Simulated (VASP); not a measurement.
Crystal: Sn2Pt.

```xyz
3
Lattice="0.0000 3.2125 3.2125 3.2125 0.0000 3.2125 3.2125 3.2125 0.0000" Properties=species:S:1:pos:R:3 pbc="T T T"
Pt    0.0000    0.0000    0.0000
Sn    4.8187    4.8187    4.8187
Sn    1.6062    1.6062    1.6062
```

- Program: VASP 6.6.1
- Task: single point
- Functional: PBEsol
- Potentials or basis: VASP PAW PBE potentials, release 64 (Pt, Sn_d)
- Cutoff: 520 eV
- k mesh: 7 × 7 × 7
- Occupations: fermi-dirac, width 0.05 eV
- Spin: no spin polarisation

On this cell: pressure 1.6 GPa; largest force zero by symmetry; band gap on the k mesh none (metal or under the smearing width).

The same run follows on a disturbed copy (atoms moved at random, drawn with an rms of 0.05 Å):

```
Pt Sn
1.0
     0.00000    3.21250    3.21250
     3.21250    0.00000    3.21250
     3.21250    3.21250    0.00000
Pt Sn
1 2
Direct
  0.00399 0.99779 0.99208
  0.74753 0.74484 0.75776
  0.24811 0.24053 0.26066
```

**Question.** What changes?

**Answer.** The energy (extrapolated to zero smearing) moves by +5.3 meV/atom; pressure 1.8 GPa; largest force 0.481 eV/Å; band gap on the k mesh none (metal or under the smearing width).

Forces on the atoms (eV/Å):
```
Pt   0.297  0.265 -0.272
Sn  -0.151 -0.063  0.063
Sn  -0.145 -0.202  0.209
```

Stress tensor (GPa, compression positive):
```
 1.78  0.31 -0.30
 0.31  1.79 -0.04
-0.30 -0.04  1.78
```

Caveats: the PAW data sets were made with another functional, which shifts forces and pressure a little.

Cost: of two timed runs behind this (PBEsol single point; inputs of 3 atoms), the shorter took 34 s of wall time and the longer 4.4 min, on one MPI rank of Intel Xeon Platinum 8488C (Sapphire Rapids). Launch command: `mpirun -np 1 vasp_std > vasp.out`. The hosts were shared with other jobs.
